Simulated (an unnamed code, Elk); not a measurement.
## Core holes on Ir in AlIr

```
CELL_PARAMETERS angstrom
0.00000 2.99455 2.99455
2.99455 0.00000 2.99455
2.99455 2.99455 0.00000
ATOMIC_POSITIONS crystal
Al 0.00000 0.00000 0.00000
Al 0.50000 0.50000 0.50000
Ir 0.25000 0.25000 0.25000
Ir 0.75000 0.75000 0.75000
```

The cell is Materials Project entry mp-1885, used as a structure alone.

Level of theory: DFT with LDA, scalar-relativistic, in Elk 11.2.3 (with local patches); a Γ-centred 7×7×7 k mesh, Fermi–Dirac smearing of 0.082 eV, R·Kmax = 7, lmax = 8, sphere radii Al 2.04, Ir 2.60 bohr, no spin polarisation. all-electron APW+lo with Dirac cores.

Spin–orbit coupling is left out of the bands (the Dirac cores keep it), which matters for the heavy atoms. Elk's basis wasn't converged run by run.

Part or all of an electron is taken from a core state of atom 3 (Ir) and put into the lowest empty bands, so the cell stays neutral. The hole repeats at 4.2 Å and is shared by both spins, which makes its energy higher than that of a spin-polarised hole, most of all for deep s shells.

PAW puts the pressure of this cell at -6.14 GPa.

| hole | ground-state level below the Fermi level (eV) | ΔE per electron (eV) | level below the new Fermi level (eV) | valence charge drawn into the sphere (e) |
| --- | --- | --- | --- | --- |
| 0.50 in 4d5/2 | 278.76 | 281.77 | 284.81 | 0.543 |
| 1.00 in 4d5/2 | 278.76 | 284.78 | ? | 1.063 |
| 1.00 in 4d3/2 | 294.44 | 300.66 | ? | 1.063 |

Question: Fill in "level below the new Fermi level (eV)" for the row "1.00 in 4d5/2".

Answer: 290.94.

Question: Give the missing entry: row "1.00 in 4d3/2", column "level below the new Fermi level (eV)".

Answer: 307.03.

Question: Which two entries should agree by Slater's transition-state argument, and do they?

Answer: The level at half a hole and the energy of the whole hole: 284.81 against 284.78 eV, a difference of 0.03 eV. The whole hole costs 6.0 eV more than the depth of the ground-state level.

Question: What spin–orbit splitting do the two whole holes give?

Answer: 15.88 eV, against 15.68 eV between the ground-state levels.

Question: What does the unnamed code give on PAW files with a hole dataset, in the same cell and mesh (cutoff 420 eV, files made under PBE, valence with spin)?

Answer: 4d 290.50 eV. For p, d and f shells these are weighted means of the spin–orbit lines, which lie above the line of higher j. The two programs treat the hole's spin and the core's relativity in different ways, so their absolute values needn't agree.

Wall times with 4 atoms in the input: unnamed code, 6.5 s, on one thread of Intel Xeon Platinum 8259CL (Skylake/Cascade Lake). The hosts were shared, and the unnamed code was a development build.
